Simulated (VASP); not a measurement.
Wanted: the native input for a VASP 6.6.1 run.

- Task: band structure
- Functional: BLYP
- Potentials or basis: VASP PAW PBE potentials, release 64 (In_d, As)
- Cutoff: 520 eV
- k mesh: 7 × 7 × 4
- Occupations: fermi-dirac, width 0.05 eV
- Spin: no spin polarisation
- Further INCAR settings: ALGO = Fast; EDIFF = 1e-06; NBANDS = 26

InAs:

```
CELL_PARAMETERS angstrom
4.31140 0.00000 0.00000
-2.15570 3.73378 0.00000
0.00000 0.00000 7.08879
ATOMIC_POSITIONS crystal
In 0.33333 0.66667 0.00059
In 0.66667 0.33333 0.50059
As 0.33333 0.66667 0.37491
As 0.66667 0.33333 0.87491
```

Measurements of this composition are mostly on another form, of space group No. 216.

These files were run (other wordings do the same):

POSCAR

```
InAs
1.0
    4.3113997005      0.0000000000      0.0000000000
   -2.1556998503      3.7337816665      0.0000000000
    0.0000000000      0.0000000000      7.0887855800
In As
2 2
Direct
    0.3333333333      0.6666666667      0.0005881400
    0.6666666667      0.3333333333      0.5005881400
    0.3333333333      0.6666666667      0.3749118600
    0.6666666667      0.3333333333      0.8749118600
```

INCAR.step1

```
AGGAC = 1.0
AGGAX = 1.0
ALDAC = 0.0
ALDAX = 1.0
ALGO = Fast
EDIFF = 1E-6
ENCUT = 520
GGA = B5
ISIF = 2
ISMEAR = -1
LASPH = True
LCHARG = True
LREAL = False
LWAVE = False
NBANDS = 26
NELM = 60
PREC = Accurate
SIGMA = 0.05
```

KPOINTS.step1

```
k-points
0
Gamma
  7 7 4
```

INCAR.step2

```
AGGAC = 1.0
AGGAX = 1.0
ALDAC = 0.0
ALDAX = 1.0
ALGO = Fast
EDIFF = 1E-6
ENCUT = 520
GGA = B5
ICHARG = 11
ISIF = 2
ISMEAR = 0
LASPH = True
LCHARG = False
LREAL = False
LWAVE = False
NBANDS = 26
NELM = 60
PREC = Accurate
SIGMA = 0.05
```

KPOINTS.step2

```
path GMKGALHA,LM,KH
20
line-mode
reciprocal
 0.0000000000  0.0000000000  0.0000000000  G
 0.5000000000  0.0000000000  0.0000000000  M

 0.5000000000  0.0000000000  0.0000000000  M
 0.3333333333  0.3333333333  0.0000000000  K

 0.3333333333  0.3333333333  0.0000000000  K
 0.0000000000  0.0000000000  0.0000000000  G

 0.0000000000  0.0000000000  0.0000000000  G
 0.0000000000  0.0000000000  0.5000000000  A

 0.0000000000  0.0000000000  0.5000000000  A
 0.5000000000  0.0000000000  0.5000000000  L

 0.5000000000  0.0000000000  0.5000000000  L
 0.3333333333  0.3333333333  0.5000000000  H

 0.3333333333  0.3333333333  0.5000000000  H
 0.0000000000  0.0000000000  0.5000000000  A

 0.5000000000  0.0000000000  0.5000000000  L
 0.5000000000  0.0000000000  0.0000000000  M

 0.3333333333  0.3333333333  0.0000000000  K
 0.3333333333  0.3333333333  0.5000000000  H
```

Potentials or basis: VASP PAW PBE potentials, release 64 (In_d, As).

Command:

```bash
$ cat potpaw_PBE.64/In_d/POTCAR potpaw_PBE.64/As/POTCAR > POTCAR
$ cp INCAR.step1 INCAR
$ cp KPOINTS.step1 KPOINTS
$ mpirun -np 1 vasp_std > vasp.out
$ cp INCAR.step2 INCAR
$ cp KPOINTS.step2 KPOINTS
$ mpirun -np 1 vasp_std > vasp.out
```

Results of the run:

```yaml
Band_gap_along_the_path: none (metal or under the smearing width)
```

Caveat: the log is that of the step along the path at fixed density, whose energy, stress, charges and moments have no meaning; spin-orbit coupling is left out, which moves the levels of the heavy elements; this crystal is a semiconductor, whose small gap the functional closes, so the metal is an error of the method.

It took 11 min on 1 thread of Intel(R) Xeon(R) Platinum 8175M CPU @ 2.50GHz (Skylake/Cascade Lake) (shared host), peak memory 0.55 GiB.
